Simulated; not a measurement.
# Sensitivity of the gradients in Y2Ti2O7 to the input

This input was run with an electronic-structure code:

```yaml
crystal:
  lattice:
    - [0.0, 5.0509196, 5.0509196]
    - [5.0509196, 0.0, 5.0509196]
    - [5.0509196, 5.0509196, 0.0]
  atoms:
    - { symbol: "Y", position: [0.125, 0.125, 0.625] }
    - { symbol: "Y", position: [0.125, 0.625, 0.125] }
    - { symbol: "Y", position: [0.625, 0.125, 0.125] }
    - { symbol: "Y", position: [0.125, 0.125, 0.125] }
    - { symbol: Ti, position: [0.625, 0.625, 0.125] }
    - { symbol: Ti, position: [0.625, 0.125, 0.625] }
    - { symbol: Ti, position: [0.125, 0.625, 0.625] }
    - { symbol: Ti, position: [0.625, 0.625, 0.625] }
    - { symbol: O, position: [0.25, 0.25, 0.25] }
    - { symbol: O, position: [0.0, 0.0, 0.0] }
    - { symbol: O, position: [0.54507462, 0.95492538, 0.54507462] }
    - { symbol: O, position: [0.29507462, 0.70492538, 0.29507462] }
    - { symbol: O, position: [0.54507462, 0.54507462, 0.95492538] }
    - { symbol: O, position: [0.95492538, 0.54507462, 0.54507462] }
    - { symbol: O, position: [0.54507462, 0.95492538, 0.95492538] }
    - { symbol: O, position: [0.95492538, 0.95492538, 0.54507462] }
    - { symbol: O, position: [0.95492538, 0.54507462, 0.95492538] }
    - { symbol: O, position: [0.70492538, 0.29507462, 0.29507462] }
    - { symbol: O, position: [0.29507462, 0.70492538, 0.70492538] }
    - { symbol: O, position: [0.70492538, 0.29507462, 0.70492538] }
    - { symbol: O, position: [0.29507462, 0.29507462, 0.70492538] }
    - { symbol: O, position: [0.70492538, 0.70492538, 0.29507462] }
kpoints:
  mp_grid: { grid: [4, 4, 4] }
scf:
  occupations: { method: gaussian, width: 2.0 }
  max_iter: 50
hamiltonian:
  xc: pbe
  pseudopotentials: { kind: paw }
output:
  forces: true
  stress: true
  populations: true
  efg:
    quadrupole_moments_barn: { Ti: 0.247, O: -0.02558 }
    contact_densities: true
```

It converged. Of its output the block on the nuclei alone is shown, without the SCF iterations, energies, forces and stress (one atom of each set):

```
--- PAW observables at the nuclei: V_zz in 10²¹ V/m², potentials from the cell's mean, atoms counted from 1 ---
  atom   1  Y  V_zz =   -12.660300   η = 0.0000   by run symmetry: allowed
            electrostatic potential = -5716.430252 V   contact ρ = 443889.180720 e/Å³
  atom   5  Ti V_zz =    +4.138078   η = 0.0000   by run symmetry: allowed   C_q = +24.7144 MHz
            electrostatic potential = -2529.539500 V   contact ρ = 56790.675808 e/Å³
  atom   9  O  V_zz =    -0.000000   η = 0.0000   by run symmetry: forbidden   C_q = +0.0000 MHz
            electrostatic potential = -626.102977 V   contact ρ = 2156.670844 e/Å³
  atom  11  O  V_zz =    +0.713937   η = 0.4377   by run symmetry: allowed   C_q = -0.4416 MHz
            electrostatic potential = -626.341122 V   contact ρ = 2157.378758 e/Å³
```

(1) Can these gradients be trusted, and how do they compare with a run on standard settings?

Results:

(1) No. Against the standard input the change is `scf.occupations`: {method: fermi_dirac, width: 0.02} → {method: gaussian, width: 2.0}; `scf.max_iter`: not typed → 50. A site carries the number of its first atom; V_zz in 10²¹ V/m².

| site | V_zz standard | η standard | V_zz here | η here |
| --- | --- | --- | --- | --- |
| Y | -13.00 | 0.00 | -12.66 | 0.00 |
| Ti | 4.50 | 0.00 | 4.14 | 0.00 |
| O11 | 1.05 | 0.75 | 0.71 | 0.44 |

The largest change of V_zz is on Ti, from 4.50 to 4.14. The whole tensor moves most on O11, by 0.71 along its most changed direction. In per cent, |V_zz| changes by -3 on Y, -8 on Ti, -32 on O (all sites that start above 0.5). On O11 V_xx and V_yy change places (or their axes turn by over 50°), so the two values of η hide a larger change. Sites without a gradient aren't listed. At these positions the changed run has forces up to 0.5 eV/Å, so its atoms aren't at their own equilibrium. Its pressure is 7 GPa, against 3 GPa in the reference run. SCF iterations: 7 and 8. The changed input holds a smearing of electronvolts, so its numbers aren't properties of the crystal.

On the reference run: Without spin–orbit coupling (the program notes it for Y) the gradients can shift by some per cent, and by up to a factor of two, as the program warns.

Of two timed runs behind this (inputs of 22 atoms), the shorter needed 11 s of wall time and the longer 13 s, on one thread of AMD EPYC 9R45 (Zen 5). Launch command: `dft run input.yaml --threads 1 --pin off --max-ram 2560MiB --backend cpu --events-out ev --progress --plain --runs-dir out`. The hosts were shared, so the times are rough. The program was a development build.
